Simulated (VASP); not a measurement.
# InAs (P6_3mc) in VASP: settings compared

The runs below take InAs through relaxation of cell and atoms, single point, with PBE+TS, PBE+MBD, PBEsol+D3, PBEsol+D3(BJ), PBE.

Everything below comes from runs of VASP 6.6.1. Logs are shortened: lines on timing, memory, paths and dates and some standing lists are left out, and cuts for length are marked.

### 1 The structure

Symmetry: P6_3mc, No. 186, hexagonal system. Conventional cell: a = 4.311 Å, b = 4.311 Å, c = 7.089 Å, α = 90.00°, β = 90.00°, γ = 120.00°. In (site symmetry 3m) has 4 As at 2.64 to 2.65 Å as nearest neighbours. As (site symmetry 3m) has 4 In at 2.64 to 2.65 Å as nearest neighbours.

Measurements of this composition are mostly on another form, of space group No. 216.

### 2 Relaxation of cell and atoms, PBE+TS

The input, INCAR:

```
  PREC = Accurate
  ENCUT = 600
  EDIFF = 1E-6
  ISMEAR = -1
  SIGMA = 0.05
  LREAL = F
  LASPH = T
  NELM = 60
  ALGO = Fast
  ISIF = 3
  LWAVE = F
  LCHARG = F
  GGA = PE
  IVDW = 2
  IBRION = 2
  NSW = 40
  EDIFFG = -0.005
```

The input, KPOINTS:

```
Automatic mesh
0
Gamma
  7 7 4
```

The input, POSCAR:

```
InAs
1.0
    4.3113997005      0.0000000000      0.0000000000
   -2.1556998503      3.7337816665      0.0000000000
    0.0000000000      0.0000000000      7.0887855800
In As
2 2
Direct
    0.3333333333      0.6666666667      0.0005881400
    0.6666666667      0.3333333333      0.5005881400
    0.3333333333      0.6666666667      0.3749118600
    0.6666666667      0.3333333333      0.8749118600
```

Potentials or basis: VASP PAW PBE potentials, release 64 (In_d, As).

Command:

```console
$ cat potpaw_PBE.64/In_d/POTCAR potpaw_PBE.64/As/POTCAR > POTCAR
$ mpirun -np 1 vasp_std > vasp.out
```

OUTCAR:

```text
PREC = Accurate
   ENCUT = 600
   EDIFF = 1E-6
   ISMEAR = -1
   LREAL = F
   LASPH = T
   NELM = 60
   ISIF = 3
   GGA = PE
   IVDW = 2
   IBRION = 2
   NSW = 40
   EDIFFG = -0.005
  IVDW =   2

 ion  position               nearest neighbor table
   1  0.333  0.667  0.001-   4 2.64   4 2.64   4 2.64   3 2.65
   2  0.667  0.333  0.501-   3 2.64   3 2.64   3 2.64   4 2.65
   3  0.333  0.667  0.375-   2 2.64   2 2.64   2 2.64   1 2.65
   4  0.667  0.333  0.875-   1 2.64   1 2.64   1 2.64   2 2.65

  LATTYP: Found a hexagonal cell.
 ALAT       =     4.3113997005
 C/A-ratio  =     1.6441958697

  Lattice vectors:

 A1 = (   4.3113997005,   0.0000000000,   0.0000000000)
 A2 = (  -2.1556998503,   3.7337816665,   0.0000000000)
 A3 = (   0.0000000000,   0.0000000000,   7.0887855800)

Analysis of symmetry for initial positions (statically):
=====================================================================
 Subroutine PRICEL returns:
 Original cell was already a primitive cell.

 Routine SETGRP: Setting up the symmetry group for a
 hexagonal supercell.

 Subroutine GETGRP returns: Found 12 space group operations
 (whereof  6 operations were pure point group operations)
 out of a pool of 24 trial point group operations.

The static configuration has the point symmetry C_3v.
 The point group associated with its full space group is C_6v.

Analysis of symmetry for dynamics (positions and initial velocities):
=====================================================================
 Subroutine PRICEL returns:
 Original cell was already a primitive cell.

 Routine SETGRP: Setting up the symmetry group for a
 hexagonal supercell.

 Subroutine GETGRP returns: Found 12 space group operations
 (whereof  6 operations were pure point group operations)
 out of a pool of 24 trial point group operations.

The dynamic configuration has the point symmetry C_3v.
 The point group associated with its full space group is C_6v.

 Subroutine INISYM returns: Found 12 space group operations
 (whereof  6 operations are pure point group operations),
 and found     1 'primitive' translations

----------------------------------------------------------------------------------------

                                     Primitive cell

  volume of cell :     114.1140

  direct lattice vectors                    reciprocal lattice vectors
     4.311399700  0.000000000  0.000000000     0.231943236  0.133912490  0.000000000
    -2.155699850  3.733781667  0.000000000     0.000000000  0.267824980  0.000000000
     0.000000000  0.000000000  7.088785580     0.000000000  0.000000000  0.141067887

  length of vectors
     4.311399700  4.311399701  7.088785580     0.267824980  0.267824980  0.141067887

  position of ions in fractional coordinates (direct lattice)
     0.333333333  0.666666667  0.000588140
     0.666666667  0.333333333  0.500588140
     0.333333333  0.666666667  0.374911860
     0.666666667  0.333333333  0.874911860

  ion indices of the primitive-cell ions
   primitive index   ion index
                 1           1
                 2           2
                 3           3
                 4           4

----------------------------------------------------------------------------------------

 KPOINTS: Automatic mesh

Automatic generation of k-mesh.
 Grid dimensions read from file:
 generate k-points for:    7    7    4

 Generating k-lattice:

  Cartesian coordinates                     Fractional coordinates (reciprocal lattice)
     0.033134748  0.019130356  0.000000000     0.142857143 -0.000000000  0.000000000
     0.000000000  0.038260711  0.000000000     0.000000000  0.142857143  0.000000000
     0.000000000  0.000000000  0.035266972     0.000000000  0.000000000  0.250000000

  Length of vectors
     0.038260711  0.038260711  0.035266972

  Shift w.r.t. Gamma in fractional coordinates (k-lattice)
     0.000000000  0.000000000  0.000000000

 Subroutine IBZKPT returns following result:
 ===========================================

 Found     24 irreducible k-points:

 Following reciprocal coordinates:
            Coordinates               Weight
  0.000000  0.000000  0.000000      1.000000
  0.142857 -0.000000  0.000000      6.000000
  0.285714 -0.000000  0.000000      6.000000
  0.428571  0.000000  0.000000      6.000000
  0.142857  0.142857  0.000000      6.000000
  0.285714  0.142857  0.000000     12.000000
[... 16 lines left out ...]
  0.428571  0.142857  0.500000      6.000000
  0.285714  0.285714  0.500000      6.000000
   k-points           NKPTS =     24   k-points in BZ     NKDIM =     24   number of bands    NBANDS=     22
   number of dos      NEDOS =    301   number of ions     NIONS =      4
   total plane-waves  NPLWV =  77760
   dimension x,y,z NGX =    36 NGY =   36 NGZ =   60
   dimension x,y,z NGXF=    72 NGYF=   72 NGZF=  120
   ions per type =               2   2
   NGX,Y,Z   is equivalent  to a cutoff of  13.88, 13.88, 14.07 a.u.
   NGXF,Y,Z  is equivalent  to a cutoff of  27.76, 27.76, 28.14 a.u.
 SYSTEM =  unknown system
   PREC   = accura    normal or accurate (medium, high low for compatibility)
   ISTART =      0    job   : 0-new  1-cont  2-samecut
   ICHARG =      2    charge: 1-file 2-atom 10-const
   ISPIN  =      1    spin polarized calculation?
   LNONCOLLINEAR =      F non collinear calculations
   LSORBIT =      F    spin-orbit coupling
   LASPH  =      T    aspherical Exc in radial PAW
   ENCUT  =  600.0 eV  44.10 Ry    6.64 a.u.   8.61  8.61 14.16*2*pi/ulx,y,z
   NELM   =     60;   NELMIN=  2; NELMDL= -5     # of ELM steps
   EDIFF  = 0.1E-05   stopping-criterion for ELM
   LREAL  =      F    real-space projection
   EDIFFG = -.5E-02   stopping-criterion for IOM
   NSW    =     40    number of steps for IOM
   IBRION =      2    ionic relax: 0-MD 1-quasi-New 2-CG
   NFREE  =      1    steps in history (QN), initial steepest desc. (CG)
   ISIF   =      3    stress and relaxation
   ISYM   =      2    0-nonsym 1-usesym 2-fastsym
   POTIM  = 0.5000    time-step for ionic-motion
   TEBEG  =    0.0;   TEEND  =   0.0 temperature during run
   PSTRESS=    0.0 pullay stress
   NELECT =      36.0000    total number of electrons
   NUPDOWN=      -1.0000    fix difference up-down
   EMIN   =  10.00;   EMAX   =-10.00  energy-range for DOS
   EFERMI =   0.00;   METHOD = LEGACY
   ISMEAR =    -1;   SIGMA  =   0.05  broadening in eV -4-tet -1-fermi 0-gaus
   EFERMI_NEDOS =   21; number of points for ismear=-14 and -15
   IALGO  =     68    algorithm
   IMIX   =      4    mixing-type and parameters
     AMIX     =   0.40;   BMIX     =  1.00
     AMIX_MAG =   1.60;   BMIX_MAG =  1.00
  volume/ion in A,a.u.               =      28.53       192.52
  Fermi-wavevector in a.u.,A,eV,Ry     =   1.114455  2.106015 16.898580  1.242011
  Thomas-Fermi vector in A             =   2.251050
   LORBIT       =      0    0 simple, 1 ext, 2 COOP (PROOUT), +10 PAW based schemes
   GGA     = PE    functional components
   LHFCALC =     F    Hartree Fock is set to
   AEXX    =    0.0000 exact exchange contribution
   IVDW    =     2    specifies the selected vdW correction
   LEPSILON=     F    determine dielectric tensor
   LRPA    =     F    only Hartree local field effects (RPA)
 conjugate gradient relaxation of ions
 non-spin polarized calculation
 RMM-DIIS sequential band-by-band and
  energy-cutoff  :      600.00
  volume of cell :      114.11
 maximum number of plane-waves:      3841
 NGX is ok and might be reduce to    36
   NGX = 17   NGY = 17   NGZ = 29

--------------------------------------- Ionic step        1  -------------------------------------------

 number of electron      35.9999994 magnetization

 Free energy of the ion-electron system (eV)
  ---------------------------------------------------
  ext. energy  EPLUGINS =         0.00000000
  ---------------------------------------------------
  free energy    TOTEN  =       -15.37151153 eV

  energy without entropy =      -15.37030485  energy(sigma->0) =      -15.37090819

------------------------ aborting loop because EDIFF is reached ----------------------------------------

  Tkatchenko/Scheffler method for vdW energy calculation

  Number of pair interactions contributing to vdW energy:   45792

  Edisp (eV):   -1.34742

  FORCE on cell =-STRESS in cart. coord.  units (eV):
  Direction    XX          YY          ZZ          XY          YZ          ZX
  --------------------------------------------------------------------------------------
  -------------------------------------------------------------------------------------
  Total       0.18540     0.18540     0.16816    -0.00000     0.00000    -0.00000
  in kB       2.60306     2.60306     2.36101    -0.00000     0.00000    -0.00000
  external pressure =        2.52 kB  Pullay stress =        0.00 kB
[... 107 lines left out ...]
  FREE ENERGIE OF THE ION-ELECTRON SYSTEM (eV)
  ---------------------------------------------------
  free  energy   TOTEN  =       -16.7192917760 eV

  energy  without entropy=      -16.7180848179  energy(sigma->0) =      -16.71868830

[... ionic steps 4 to 10 ...]

--------------------------------------- Ionic step       11  -------------------------------------------

 number of electron      35.9999994 magnetization

------------------------ aborting loop because EDIFF is reached ----------------------------------------

  Tkatchenko/Scheffler method for vdW energy calculation

  Number of pair interactions contributing to vdW energy:   45444
[... 77 lines left out ...]
  energy  without entropy=      -16.7181526693  energy(sigma->0) =      -16.71875104

--------------------------------------- Ionic step       13  -------------------------------------------

 number of electron      35.9999994 magnetization

 Free energy of the ion-electron system (eV)
  ---------------------------------------------------
  ext. energy  EPLUGINS =         0.00000000
  ---------------------------------------------------
  free energy    TOTEN  =       -15.37641351 eV

  energy without entropy =      -15.37521597  energy(sigma->0) =      -15.37581474

 E-fermi :   4.2357     XC(G=0):  -8.9327

 val. band max:        4.2146334990   @ k =   0.0000   0.0000   0.0000
 cond. band min:       4.8852343571   @ k =   0.0000   0.0000   0.0000
 fundamental gap:      0.6706008581
 Fermi energy:         4.2356883394

 k-point     1 :       0.0000    0.0000    0.0000
  band No.  band energies     occupation
      1     -10.2750      2.00000
      2     -10.1690      2.00000
      3     -10.1636      2.00000
      4     -10.1636      2.00000
      5     -10.1459      2.00000
      6     -10.1459      2.00000
[... 589 lines left out ...]
     21       8.7802      0.00000
     22       8.7802      0.00000

------------------------ aborting loop because EDIFF is reached ----------------------------------------

  Hirshfeld charges:
            ion         q(e)
   ------------------------------
      1     In       0.18867397
      2     In       0.18867397
      3     As      -0.18867397
      4     As      -0.18867397

  Tkatchenko/Scheffler method for vdW energy calculation

  Number of pair interactions contributing to vdW energy:   45444

  Edisp (eV):   -1.34294

  FORCE on cell =-STRESS in cart. coord.  units (eV):
  Direction    XX          YY          ZZ          XY          YZ          ZX
  --------------------------------------------------------------------------------------
  -------------------------------------------------------------------------------------
  Total      -0.00244    -0.00244    -0.00241     0.00000     0.00000     0.00000
  in kB      -0.03407    -0.03407    -0.03372     0.00000     0.00000     0.00000
  external pressure =       -0.03 kB  Pullay stress =        0.00 kB
[... 19 lines left out ...]
  FREE ENERGIE OF THE ION-ELECTRON SYSTEM (eV)
  ---------------------------------------------------
  free  energy   TOTEN  =       -16.7193498714 eV

  energy  without entropy=      -16.7181523298  energy(sigma->0) =      -16.71875110

 reached required accuracy - stopping structural energy minimisation
```

Wall time 5 min (1 thread of Intel Xeon Platinum 8488C (Sapphire Rapids), shared host); peak memory 0.32 GiB.

Results:

- Free energy: -16.7193 eV
- Relaxed volume: 28.63 Å³/atom
- Relaxed cell: a = 4.316 Å, b = 4.316 Å, c = 7.099 Å, α = 90.00°, β = 90.00°, γ = 120.00°
- Space group after relaxing (to 0.05 Å): P6_3mc (No. 186)
- Energy gained by relaxing: 0.1 meV/atom
- Ionic steps: 13
- Pressure after relaxing: 0.0 GPa
- Band gap on the k mesh: none (metal or under the smearing width)
- Hirshfeld charges: In +0.19; As -0.19 e
- Dispersion energy per atom: -0.336 eV

Step by step:
```
step  energy change (eV)  largest force (eV/Å)  pressure (GPa)  volume (Å³)
   1              0.0000                0.0221            0.25       114.11
   2             -0.0004                0.0000           -0.40       114.86
   3             -0.0004                0.0102           -0.03       114.63
   4             -0.0004                0.0117           -0.03       114.58
   5             -0.0003                0.0147            0.00       114.50
   6             -0.0004                0.0082           -0.01       114.54
   7             -0.0004                0.0095           -0.02       114.55
   8             -0.0004                0.0038            0.01       114.54
   9             -0.0004                0.0001            0.00       114.53
  10             -0.0004                0.0100            0.04       114.51
  11             -0.0004                0.0017           -0.02       114.53
  12             -0.0004                0.0063            0.02       114.52
  13             -0.0004                0.0020            0.00       114.52
```

Final structure:
```
In As
1.0
     4.31589    0.00000    0.00000
    -2.15794    3.73767    0.00000
     0.00000    0.00000    7.09941
In As
2 2
Direct
  0.33333 0.66667 0.00085
  0.66667 0.33333 0.50085
  0.33333 0.66667 0.37465
  0.66667 0.33333 0.87465
```

Levels at points of the mesh, in eV from the Fermi level:
```tsv
k point	band 15	band 16	band 17	band 18	band 19	band 20	band 21	band 22
(0.00, 0.00, 0.00)	-1.02	-0.39	-0.13	-0.02	-0.02	0.65	3.71	3.71
(0.00, 0.00, 0.50)	-0.58	-0.58	-0.58	-0.58	1.18	1.18	4.35	4.35
```

Caveat: atom-pairwise D2, TS and ULG terms overbind metals; pairwise dispersion overbinds metals, which lowers pressure and volume; this crystal is a semiconductor, whose small gap the functional closes, so the metal is an error of the method.

### 3 Relaxation of cell and atoms, PBE+MBD

The input, INCAR:

```
SYSTEM = InAs
PREC     = Accurate       ! precision mode
ENCUT    = 600            ! plane-wave cutoff, eV
EDIFF    = 1E-7           ! SCF threshold, eV
ISMEAR   = -1             ! smearing method
SIGMA    = 0.05           ! smearing width, eV
LREAL    = .False.        ! projectors in reciprocal space
LASPH    = .True.         ! aspherical terms in the spheres
NELM     = 100            ! most SCF steps
ALGO     = Fast           ! electronic algorithm
ISIF     = 3              ! what is computed and relaxed
LWAVE    = .False.        ! write WAVECAR
LCHARG   = .False.        ! write CHGCAR
GGA      = PE             ! functional
IVDW     = 202            ! dispersion correction
IBRION   = 2              ! ionic algorithm
NSW      = 40             ! ionic steps
EDIFFG   = -0.005         ! ionic threshold
```

The input, KPOINTS:

```
regular mesh
0
Gamma
  7 7 4
  0 0 0
```

POSCAR is that of step 2.

Potentials or basis: VASP PAW PBE potentials, release 64 (In_d, As).

Command:

```console
$ cat potpaw_PBE.64/In_d/POTCAR potpaw_PBE.64/As/POTCAR > POTCAR
$ mpirun -np 1 vasp_std > vasp.out
```

Run time: 5 min. Hardware: 1 thread of Intel Xeon Platinum 8488C (Sapphire Rapids), shared host; peak memory 0.32 GiB.

It converged, with:

- Free energy: -16.4864 eV
- Relaxed volume: 28.74 Å³/atom
- Relaxed cell: a = 4.323 Å, b = 4.323 Å, c = 7.103 Å, α = 90.00°, β = 90.00°, γ = 120.00°
- Space group after relaxing (to 0.05 Å): P6_3mc (No. 186)
- Energy gained by relaxing: 0.3 meV/atom
- Ionic steps: 4
- Pressure after relaxing: 0.0 GPa
- Band gap on the k mesh: none (metal or under the smearing width)
- Hirshfeld charges: In +0.19; As -0.19 e
- Dispersion energy per atom: -0.276 eV

Step by step:
```csv
step,energy change (eV),largest force (eV/Å),pressure (GPa),volume (Å³)
1,0.0000,0.0102,0.43,114.11
2,-0.0010,0.0081,-0.17,115.39
3,-0.0011,0.0023,-0.02,115.00
4,-0.0011,0.0013,0.01,114.95
```

Final structure:
```cif
data_structure
_symmetry_space_group_name_H-M 'P 1'
_symmetry_Int_Tables_number 1
_cell_length_a 4.3229
_cell_length_b 4.3229
_cell_length_c 7.1030
_cell_angle_alpha 90.000
_cell_angle_beta 90.000
_cell_angle_gamma 120.000
_cell_volume 114.95
loop_
_atom_site_label
_atom_site_type_symbol
_atom_site_fract_x
_atom_site_fract_y
_atom_site_fract_z
_atom_site_occupancy
In1 In 0.33333 0.66667 0.00063 1
In2 In 0.66667 0.33333 0.50063 1
As1 As 0.33333 0.66667 0.37487 1
As2 As 0.66667 0.33333 0.87487 1
```

Levels at points of the mesh, in eV from the Fermi level:
| k point | band 16 | band 17 | band 18 | band 19 | band 20 | band 21 |
| --- | --- | --- | --- | --- | --- | --- |
| (0.00, 0.00, 0.00) | -0.41 | -0.12 | -0.02 | -0.02 | 0.63 | 3.71 |
| (0.00, 0.00, 0.50) | -0.58 | -0.58 | -0.58 | 1.17 | 1.17 | 4.34 |

Caveat: pairwise dispersion overbinds metals, which lowers pressure and volume; this crystal is a semiconductor, whose small gap the functional closes, so the metal is an error of the method.

(Part 1 of 2 ends here.)
